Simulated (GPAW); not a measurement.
A run of GPAW 26.7.0:

The input run.py:

```python
import numpy as np
from ase.dft.bandgap import bandgap
from ase.io import read, write
from gpaw import GPAW, PW
from gpaw.spinorbit import soc_eigenstates

atoms = read('TaS2.cif')

calc = GPAW(mode=PW(600),
            xc={'name': 'vdW-DF2', 'backend': 'libvdwxc'},
            kpts={'size': (6, 6, 2), 'gamma': True},
            occupations={'name': 'fermi-dirac', 'width': 0.05},
            nbands=45,
            convergence={'density': 1e-05, 'energy': 1e-05},
            maxiter=150,
            txt='gpaw.txt')
atoms.calc = calc
energy = atoms.get_potential_energy()
forces = atoms.get_forces()
calc.write('gs.gpw')
write('result.traj', atoms)
print(f'Energy: {energy:.6f} eV')
print('Forces (eV/A):')
print(forces.round(4))
print('Fermi level:', round(calc.get_fermi_level(), 4), 'eV')
print(f'Gap: {bandgap(calc)[0]:.4f} eV, direct: {bandgap(calc, direct=True)[0]:.4f} eV')

path = atoms.cell.bandpath('GMKGALHA,LM,KH', npoints=60, eps=1e-4)
bs_calc = calc.fixed_density(kpts=path, symmetry='off', nbands=70,
                             convergence={'bands': 'CBM+6.0', 'eigenstates': 1e-6}, txt='bands.txt')
bs = bs_calc.band_structure()
bs.write('bs.json')
print(f'Gap on the path: {bandgap(bs_calc)[0]:.4f} eV')

soc = soc_eigenstates(bs_calc, theta=0, phi=0)
np.savetxt('soc_bands.dat', soc.eigenvalues(), fmt='%.4f')
mesh = soc_eigenstates('gs.gpw', theta=0, phi=0)
np.savetxt('soc_mesh.dat', mesh.eigenvalues(), fmt='%.4f')
print('Fermi level with spin-orbit coupling:', round(mesh.fermi_level, 4), 'eV')
```

The input TaS2.cif:

```cif
data_TaS2
_cell_length_a 3.33852022
_cell_length_b 3.33852022
_cell_length_c 12.55107349
_cell_angle_alpha 90.00000000
_cell_angle_beta 90.00000000
_cell_angle_gamma 120.00000000
_space_group_name_H-M_alt 'P1'
_space_group_name_Hall 'P 1'
_space_group_IT_number 1
loop_
_space_group_symop_operation_xyz
'x,y,z'
loop_
_atom_site_label
_atom_site_type_symbol
_atom_site_symmetry_multiplicity
_atom_site_Wyckoff_symbol
_atom_site_fract_x
_atom_site_fract_y
_atom_site_fract_z
_atom_site_occupancy
Ta1 Ta 1 a 0.0000000000 0.0000000000 0.7500000000 1
Ta2 Ta 1 a 0.0000000000 0.0000000000 0.2500000000 1
S1 S 1 a 0.3333333333 0.6666666667 0.3734672200 1
S2 S 1 a 0.6666666667 0.3333333333 0.8734672200 1
S3 S 1 a 0.6666666667 0.3333333333 0.6265327800 1
S4 S 1 a 0.3333333333 0.6666666667 0.1265327800 1
```

Potentials or basis: GPAW PAW data sets (gpaw-data 1.2.1), pw.

The run is started by

```sh
$ OMP_NUM_THREADS=1 python run.py
```

Hardware: 1 thread of Arm Neoverse V2, with other jobs on the host.

**Question.** How long does it take, and how much memory?

**Answer.** It took 2.9 min on 1 thread of Arm Neoverse V2, on a shared host, peak memory 0.72 GiB. Counts: scf iterations 19, plane waves 4095, bands 45, k points 14.
